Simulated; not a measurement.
# Relaxing V₃Sb

Computed with DFT PBE, scalar-relativistic, plane waves, PAW.

The start is a database structure of V₃Sb, space group Pm-3n (No. 223).

Input of the last, converged step (default PAW datasets):

```yaml
crystal:
  lattice:
    - [4.9, 0.0, 0.0]
    - [0.0, 4.9, 0.0]
    - [0.0, 0.0, 4.9]
  atoms:
    - { symbol: V, position: [0.25, 0.0, 0.5] }
    - { symbol: V, position: [0.5, 0.75, 0.0] }
    - { symbol: V, position: [0.75, 0.0, 0.5] }
    - { symbol: V, position: [0.5, 0.25, 0.0] }
    - { symbol: V, position: [0.0, 0.5, 0.75] }
    - { symbol: V, position: [0.0, 0.5, 0.25] }
    - { symbol: Sb, position: [0.0, 0.0, 0.0] }
    - { symbol: Sb, position: [0.5, 0.5, 0.5] }
basis:
  ecutwfc: 420
kpoints:
  mp_grid: { grid: [8, 8, 8] }
hamiltonian:
  xc: pbe
scf:
  occupations: { method: gaussian, width: 0.1 }
output:
  forces: true
  stress: true
  eigenvalues: true
relax:
  adjacent_minimum: "off"
  f_tol: 0.01
  max_steps: 80
  cell: { stress_tol: 0.05 }
```

Launched as:

```bash
dft run input.yaml --threads 1 --pin off --max-ram 2560MiB --backend cpu --events-out ev --progress --plain --runs-dir out
```

Time: 98 s on 1 thread of Arm Neoverse V1, on a shared host, peak memory 0.52 GiB.

The program printed at the end:

```
SCF converged after 6 iterations
Free energy (F): -30445.149195 eV
Harris-Foulkes:  -30445.149195 eV  (|F-HF|=7.28e-12)
Internal energy: -30445.126868 eV  (E = F + TS)
E sigma→0 (E₀):  -30445.138032 eV
Entropy (-TS):   -0.022327 eV (-2.791 meV/atom)
Fermi energy:    16.894894 eV
--- Per-component energies (eV) ---
  E_band       = -997.747867
  E_kinetic    = 2442.563265
  E_local      = -7789.626357  (includes V_loc(G=0)·N_el)
  E_nonlocal   = 461.991195
  E_hartree    = 3636.872559
  E_xc         = -1063.376220
  E_vxc        = -1190.406381  (∫ρ·V_xc dr)
  E_paw        = -15839.311155  (= ΣΔE_a)
  E_vpaw       = -2196.016372  (= ΣTr[D̂ρ^β])
  E_aug_tail   = 0.001587  (compensation charges beyond the density's cutoff)
  E_ewald      = -12294.241742
  E_smearing   = -0.022327  (= −TS)
  E_closure    = 0.000000  (closes the sum)
  Σ components = -30445.149195   (vs F -30445.149195, Δ=0.00e0)
--- Forces (eV/Å), atoms counted from 1 ---
  atom   1  V      0.00000000     0.00000000     0.00000000
  atom   2  V      0.00000000     0.00000000     0.00000000
  atom   3  V      0.00000000     0.00000000     0.00000000
  atom   4  V      0.00000000     0.00000000     0.00000000
  atom   5  V      0.00000000     0.00000000     0.00000000
  atom   6  V      0.00000000     0.00000000     0.00000000
  atom   7  Sb     0.00000000     0.00000000     0.00000000
  atom   8  Sb     0.00000000     0.00000000     0.00000000
  max |Σ_I F_I| component: 4.63e-17 eV/Å
--- Stress (GPa, compression-positive) ---
       -0.004475       0.000000       0.000000
        0.000000      -0.004475       0.000000
        0.000000       0.000000      -0.004475
  P = ⅓ Tr σ = -0.0045 GPa (-0.045 kbar)
--- Relaxed structure (4 steps of the walk, 4 accepted, 1 SCFs on fresh bases) ---
  F+E_penalty+E_count = -30445.14919541 eV   max|allowed force component| = 5.551e-17 eV/Å   (the final SCF, on the basis selected at the relaxed cell)
  cell:  # Å, volume = 119.9200 Å³
    - [4.931328, 0.000000, 0.000000]
    - [0.000000, 4.931328, 0.000000]
    - [0.000000, 0.000000, 4.931328]
  atoms:
    - { symbol: V, position: [0.25, 0.000000, 0.5] }
    - { symbol: V, position: [0.5, 0.75, 0.000000] }
    - { symbol: V, position: [0.75, 0.000000, 0.5] }
    - { symbol: V, position: [0.5, 0.25, 0.000000] }
    - { symbol: V, position: [0.000000, 0.5, 0.75] }
    - { symbol: V, position: [0.000000, 0.5, 0.25] }
    - { symbol: Sb, position: [0.000000, 0.000000, 0.000000] }
    - { symbol: Sb, position: [0.5, 0.5, 0.5] }
```

Absolute energies hang on the potentials; compare differences alone.

The result has space group Pm-3n (No. 223). V has 2 V at 2.47 Å, 4 Sb at 2.76 Å and 8 V at 3.02 Å; around Sb lie 12 V at 2.76 Å.

Against the elements it lies at -0.21 eV/atom. Energies over the elements count from the elements' standard structures at the same level, with no empirical corrections.

The k mesh leaves about 4 meV/atom of noise in metals. Spin–orbit coupling is left out.

A structure relaxed within its symmetry needn't be a true minimum.